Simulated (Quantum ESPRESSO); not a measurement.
The system is Zr.

```
CELL_PARAMETERS angstrom
-1.81000 1.81000 1.81000
1.81000 -1.81000 1.81000
1.81000 1.81000 -1.81000
ATOMIC_POSITIONS crystal
Zr 0.00000 0.00000 0.00000
```

This isn't the form of Zr at room conditions, which is hcp.

- Program: Quantum ESPRESSO 7.5
- Task: phonons and electron-phonon coupling
- Functional: LDA
- Potentials or basis: GBRV 1.5 LDA
- Cutoff: 612 eV
- Density cutoff: 4898 eV
- k mesh: 12 × 12 × 12
- Occupations: methfessel-paxton, width 0.272 eV
- Spin: no spin polarisation
- Form of the LDA correlation: PZ81
- Mixing beta: 0.5
- Most SCF iterations: 120
- SCF threshold: 2e-10 Ry
- q mesh: 4 × 4 × 4

The cell and the atoms were relaxed first, to 21.14 Å³/atom (a = 3.017 Å, b = 3.017 Å, c = 3.017 Å, α = 109.47°, β = 109.47°, γ = 109.47°), and the response was taken there.

Task: Is this structure dynamically stable at this level, and how far does the spectrum reach?

Result: No: the interpolated spectrum has imaginary modes, down to 68i cm⁻¹ near N. The highest frequency is 178 cm⁻¹.

Phonon frequencies at the corners of the path (cm⁻¹, interpolated; i marks imaginary ones):
```csv
point,frequencies
Γ,0 0 0
H,178 178 178
N,68i 102 120
P,69 69 69
```

Phonon states per cell in windows of 20 cm⁻¹ (negative: imaginary):
| from (cm⁻¹) | total |
| --- | --- |
| -80 | 0.03 |
| -60 | 0.19 |
| -40 | 0.14 |
| -20 | 0.08 |
| 0 | 0.09 |
| 20 | 0.12 |
| 40 | 0.19 |
| 60 | 0.26 |
| 80 | 0.34 |
| 100 | 0.35 |
| 120 | 0.72 |
| 140 | 0.37 |
| 160 | 0.13 |

Caveat: some modes are imaginary; the interpolated spectrum has imaginary branches, which spoil the λ, ω_log and α²F that the log prints; λ from interpolated matrix elements is rough: modes that symmetry makes equal can differ by tens of percent.

The Quantum ESPRESSO run behind this took 13 min of wall time on 4 MPI ranks of Arm Neoverse V2. The host was shared, so the time is rough.
